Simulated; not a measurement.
# GdSF (P4/nmm): equation of state and elastic constants

One table from this session's results is given with a row withheld; the runs are named, their logs left out.

Program: an electronic-structure code. Level of theory: DFT PBE+U (U_eff = 6 eV on Gd 4f), scalar-relativistic, plane waves, PAW. These are calculated values, not measurements.

1 further run of the same task is left out (it didn't finish).

### The structure to begin with

Symmetry: P4/nmm, No. 129, tetragonal system. Conventional cell: a = 3.854 Å, b = 3.854 Å, c = 6.932 Å, α = 90.00°, β = 90.00°, γ = 90.00°. Around Gd (site symmetry 4mm) lie 4 F at 2.50 Å and 5 S at 2.86 to 2.87 Å. S (site symmetry 4mm) is surrounded by 5 Gd at 2.86 to 2.87 Å. Around F (site symmetry -4m2) lie 4 Gd at 2.50 Å.

Structure file:

```xyz
6
Lattice="3.8540 0.0000 0.0000 0.0000 3.8540 0.0000 0.0000 0.0000 6.9320" Properties=species:S:1:pos:R:3 pbc="T T T"
Gd    1.9270    0.0000    1.5977
Gd    0.0000    1.9270    5.3342
S     1.9270    0.0000    4.4676
S     0.0000    1.9270    2.4644
F     0.0000    0.0000    0.0000
F     1.9270    1.9270    0.0000
```

This cell comes from an earlier session at PBE+U (U_eff = 6 eV on Gd 4f): 17.160 Å³/atom at 0.04 GPa, on a 6×6×4 mesh.

Volume factors to run: 0.980, 1.020, 0.960, 1.040, 1.070, 1.100, 0.945.

The first run:

input.yaml

```yaml
crystal:
  lattice:
    - [3.8281097825, 0.0, 0.0]
    - [0.0, 3.8281097825, 0.0]
    - [0.0, 0.0, 6.8854289217]
  atoms:
    - { symbol: Gd, position: [0.5, 0.0, 0.2304877357], spin: 7.62 }
    - { symbol: Gd, position: [0.0, 0.5, 0.7695122643], spin: 7.62 }
    - { symbol: S, position: [0.5, 0.0, 0.6444891737] }
    - { symbol: S, position: [0.0, 0.5, 0.3555108263] }
    - { symbol: F, position: [0.0, 0.0, 0.0] }
    - { symbol: F, position: [0.5, 0.5, 0.0] }
basis:
  ecutwfc: 420
  ecutrho_ratio: 4
kpoints:
  mp_grid: { grid: [6, 6, 4] }
hamiltonian:
  xc: pbe
  hubbard:
    sites:
      - { species: Gd, l: f, u_eff: 6.0, starting_ns: start.occupation_matrices }
    ns_hold: { iters: 6 }
scf:
  occupations: { method: gaussian, width: 0.05 }
  lower_state_search: "off"
output:
  forces: true
  stress: true
  eigenvalues: true
  populations: true
magnetization:
  spin_polarized: true
relax:
  f_tol: 0.01
  max_steps: 40
  cell: { stress_tol: 0.1, fix: [volume] }
```

start.occupation_matrices holds the open shells' occupation matrices from the neighbouring geometry.

On the command line:

```
$ dft run input.yaml --threads 4 --pin off --max-ram 8192MiB --backend cpu --events-out ev --progress --plain --runs-dir out
```

Steps of the session up to this table: At 0.980 of the relaxed volume; Volume × 1.020; Scaling the volume by 0.960; Scaling the volume by 1.040; At 1.070 of the relaxed volume; At 1.100 of the relaxed volume; At 0.945 of the relaxed volume.

One of the session's tables, all rows but one given; the rest of the session is left out.

```
volume (Å³/atom)  energy (meV/atom)  pressure (GPa)  gap (eV)  moment of atom 1 (μB)
          16.216              18.51            6.56      0.88                   6.92
          16.474               9.60            4.59      0.92                   6.92
          16.817               2.37            2.20      0.98                   6.92
          17.160               0.00            0.04      1.04                   6.93
          17.503               2.03           -1.89      1.08                   6.94
          17.847               7.95           -3.63      1.13                   6.94
          18.361                  ?               ?         ?                      ?
          18.876              45.55           -7.85      1.24                   6.95
```

Estimate the missing values for volume (Å³/atom) = 18.361.

Worked estimate for «energy (meV/atom)». A straight line through the neighbours (17.847, 7.95) and (18.876, 45.55) gives 7.95 + (45.55 − 7.95) × (18.361 − 17.847) / (18.876 − 17.847) = 26.73; a parabola fitted to 3 rows on both sides gives 23.00.

The run gave: energy (meV/atom): 23.35; pressure (GPa): -5.91; gap (eV): 1.19; moment of atom 1 (μB): 6.95. In «energy (meV/atom)» the line misses by +3.38 and the parabola by -0.35.

volume (Å³/atom), energy (meV/atom) and a bar:
```
    16.22       18.5 ############
    16.47        9.6 ######
    16.82        2.4 ##
    17.16        0.0 
    17.50        2.0 #
    17.85        8.0 #####
    18.36       23.4 ###############
    18.88       45.5 ##############################
```

Caveats from the session: Warnings in the runs' records: stability check not made.

Run times: 9 of the runs behind this (inputs of 6 atoms) needed 30 s to 4.6 min of wall time each (median 37 s), on 4 threads of Arm Neoverse V1. Among them: PBE+U fixed-volume relaxation (7 runs), 30 to 41 s each; PBE+U elastic-constant run, 4.6 min. Each time covers all that its run computed. The hosts were shared, so the times are rough. The program was a development build.
